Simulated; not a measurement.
Density of states of Zr$_{2}$Au (I4/mmm, a = 3.266 Å, b = 3.266 Å, c = 11.532 Å, α = 90.00°, β = 90.00°, γ = 90.00°), in states per eV and primitive cell, averaged over bins of 0.5 eV. Computed with DFT PBEsol, scalar-relativistic, plane waves, PAW.

Plane waves to 420 eV, a k mesh through Γ of 18×18×18 on the computed 3-atom cell and Gaussian smearing (0.10 eV); no spin polarisation.

The cell is relaxed at this level. The states (both spins) are summed by tetrahedra on a 27×27×27 mesh at the self-consistent density. Energies are bin centres; the table starts no lower than −8 eV and ends at 6 eV, or lower where the solved bands end.

It is a metal at this level.

| E − E_F (eV) | total | Zr 4d | Au 5d | Zr 5s | Au 6s |
| --- | --- | --- | --- | --- | --- |
| -7.60 | 0.15 | 0.00 | 0.01 | 0.06 | 0.07 |
| -7.10 | 0.42 | 0.02 | 0.03 | 0.15 | 0.20 |
| -6.60 | 0.79 | 0.09 | 0.20 | 0.16 | 0.30 |
| -6.10 | 1.97 | 0.25 | 1.24 | 0.12 | 0.32 |
| -5.60 | 6.31 | 0.56 | 5.19 | 0.32 | 0.17 |
| -5.10 | 8.35 | 0.81 | 6.91 | 0.22 | 0.33 |
| -4.60 | 3.58 | 0.25 | 3.15 | 0.07 | 0.09 |
| -4.10 | 0.90 | 0.14 | 0.54 | 0.12 | 0.09 |
| -3.60 | 0.87 | 0.19 | 0.36 | 0.20 | 0.09 |
| -3.10 | 0.96 | 0.31 | 0.25 | 0.25 | 0.10 |
| -2.60 | 1.29 | 0.59 | 0.28 | 0.27 | 0.11 |
| -2.10 | 2.18 | 1.30 | 0.22 | 0.50 | 0.06 |
| -1.60 | 2.27 | 1.80 | 0.15 | 0.19 | 0.04 |
| -1.10 | 4.24 | 3.41 | 0.23 | 0.28 | 0.12 |
| -0.60 | 2.91 | 2.21 | 0.22 | 0.16 | 0.08 |
| -0.10 | 1.31 | 0.88 | 0.06 | 0.12 | 0.02 |
| 0.40 | 3.94 | 3.11 | 0.17 | 0.18 | 0.08 |
| 0.90 | 3.22 | 2.75 | 0.09 | 0.09 | 0.03 |
| 1.40 | 4.62 | 4.17 | 0.15 | 0.06 | 0.03 |
| 1.90 | 2.42 | 2.10 | 0.11 | 0.06 | 0.04 |
| 2.40 | 1.68 | 1.42 | 0.07 | 0.07 | 0.03 |

The columns after the total are the main Löwdin projections on the occupied valence shells of the potentials; 2 others are left out. The rest of the total lies in those, in shells that are empty in the free atom, which aren't projected, and between the atoms.

Spin-orbit coupling is left out, which matters for the bands of heavy elements.

Cost: 1 run of about 3 core-minutes, on Arm Neoverse V1 (shared hosts).